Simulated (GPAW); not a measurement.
A run of GPAW 26.7.0 is set up as follows.

run.py

```python
import numpy as np
from ase.dft.bandgap import bandgap
from ase.io import read, write
from gpaw import GPAW, PW
from gpaw.response.df import DielectricFunction

atoms = read('POSCAR')

calc = GPAW(mode=PW(600),
            xc='PBE',
            kpts={'size': (8, 8, 8), 'gamma': True},
            occupations={'name': 'fermi-dirac', 'width': 0.001},
            nbands=11,
            convergence={'density': 1e-06},
            maxiter=150,
            txt='gpaw.txt')
atoms.calc = calc
energy = atoms.get_potential_energy()
calc.write('gs.gpw')
write('result.traj', atoms)
print(f'Energy: {energy:.6f} eV')
print('Fermi level:', round(calc.get_fermi_level(), 4), 'eV')
print(f'Gap: {bandgap(calc)[0]:.4f} eV, direct: {bandgap(calc, direct=True)[0]:.4f} eV')

for size in [(19, 19, 19), (26, 26, 26)]:
    name = 'x'.join(str(n) for n in size)
    dense = calc.fixed_density(kpts={'size': size, 'gamma': True},
                               nbands=26, convergence={'bands': 20},
                               update_fermi_level=True, txt=f'dense-{name}.txt')
    dense.write(f'{name}.gpw', mode='all')
    df = DielectricFunction(f'{name}.gpw', frequencies=np.array([0.0]), hilbert=False, eta=0.001,
                            ecut=80, nbands=20, intraband=False, txt=f'df-{name}.txt')
    for xc in ['RPA', 'ALDA', 'LR0.3']:
        for direction in ['x', 'y', 'z', [0, 1, 1], [1, 0, 1], [1, 1, 0]]:
            e0, e = df.get_macroscopic_dielectric_constant(xc=xc, direction=direction)
            print(f'{name} {xc} {direction}: {e0:.4f} without, {e:.4f} with local fields')
```

The input POSCAR:

```
SiC
1.0
    0.0000000000      2.1790000000      2.1790000000
    2.1790000000      0.0000000000      2.1790000000
    2.1790000000      2.1790000000      0.0000000000
Si C
1 1
Direct
    0.0000000000      0.0000000000      0.0000000000
    0.7500000000      0.7500000000      0.7500000000
```

Potentials or basis: GPAW PAW data sets (gpaw-data 1.2.1), pw.

Command:

```sh
$ OMP_NUM_THREADS=1 python run.py
```

Task: Estimate the electronic dielectric tensor (diagonal).

Result: 6.63.

Task: Estimate the band gap on the k mesh.

Result: 1.35 eV, indirect (least direct gap 4.54 eV).

Electronic dielectric tensor:
```
6.63 0.00 0.00
0.00 6.63 0.00
0.00 0.00 6.63
```

Caveat: the long-wavelength limit can be off by a per cent or two.

**The experiment to reproduce.**

“Insight into the structural, elastic and electronic properties of a new orthorhombic 6O-SiC polytype”, 2020, pmc:7200658 quotes, for a bulk crystal of SiC: band gap 2.4 eV (indirect).

From “Infrared properties of SiC particles”, 1999, arxiv:astro-ph/9903031, for a bulk crystal of SiC: high-frequency dielectric constant 6.49.

A measured gap of SiC is 2.4 eV (indirect; quoted in “Insight into the structural, elastic and electronic properties of a new orthorhombic 6O-SiC polytype”, 2020, pmc:7200658); the calculated 1.35 eV misses it by -1.05 eV. The value is that of PBE on a finite k mesh, which can miss the band edges, without temperature or zero-point motion. Semilocal functionals fall short of measured gaps as a rule. Measured high-frequency dielectric constant of SiC: 6.49 (quoted in “Infrared properties of SiC particles”, 1999, arxiv:astro-ph/9903031). This calculation gives 6.63 (+2.2 %).

Cost: the GPAW run behind this (2 atoms in its input) took 4.1 min on one thread of Arm Neoverse V1. The host was shared, so the time is rough.
